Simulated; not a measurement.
## MgF₂: stiffness from a series of strains

```xyz
6
Lattice="4.6213 0.0000 0.0000 0.0000 4.6213 0.0000 0.0000 0.0000 3.0159" Properties=species:S:1:pos:R:3 pbc="T T T"
Mg    0.0000    0.0000    0.0000
Mg    2.3106    2.3106    1.5079
F     1.3993    1.3993    0.0000
F     0.9113    3.7100    1.5079
F     3.2220    3.2220    0.0000
F     3.7100    0.9113    1.5079
```

Atom numbers follow the list: Mg1, Mg2, F3, F4, F5, F6.

The conventional cell has a = 4.621 Å, b = 4.621 Å, c = 3.016 Å, α = 90.00°, β = 90.00°, γ = 90.00°. Mg (atom 1) has 6 F at 1.98 Å as nearest neighbours. F (atom 3) has 3 Mg at 1.98 Å as nearest neighbours.

The geometry is COD entry 9007534, unchecked; take it as a test cell.

Theory: DFT, LDA, all-electron LAPW, scalar-relativistic.

Sampling and basis: a Γ-centred 5×5×7 k mesh, Fermi–Dirac smearing of 0.02 eV, basis error target 1 meV/atom, no spin polarisation.

The strain is applied along the Cartesian axes of the cell as listed (the other components stay zero). Fractional coordinates are held (clamped ions).

σ is the change of stress from the unstrained cell, whose pressure is -2.96 GPa (positive in compression); in σ tension is positive, so slopes are stress–strain coefficients at that pressure.

Only quantities that a quadratic follows smoothly over the whole series are listed; rougher ones are left out.

```tsv
εxx = εyy	σzz (GPa)	σxx (GPa)
-0.0300	-4.48	-7.84
-0.0200	-2.83	-4.95
0.0000	0.00	0.00
0.0100	1.21	2.11
0.0200	2.29	4.02
0.0300	3.25	5.74
```

Question: Fit the series and read off the stiffness at zero strain.

Answer: Least-squares fits y = p0 + p1 x + p2 x² to the rows give σzz (GPa): p1 = 129, p2 = -680; σxx (GPa): p1 = 226, p2 = -1200. So C13 + C23 = 129 GPa and C11 + C12 = 226 GPa, for these axes.

Question: One run, at εxx = εyy = -0.0100, is withheld. Predict its row.

Answer: The fits give -1.35, -2.38; the run gave -1.34, -2.35.

Time and hardware: 7 timed runs behind this (inputs of 6 atoms) needed 11 to 29 s of wall time each (median 14 s), on 2 threads of Arm Neoverse V2 or Intel Xeon Platinum 8488C (Sapphire Rapids). Launch command: `dft run input.yaml --threads 2 --pin off --max-ram 8192MiB --backend cpu --events-out ev --progress --plain --runs-dir out`. The hosts were shared, and the program was a development build.
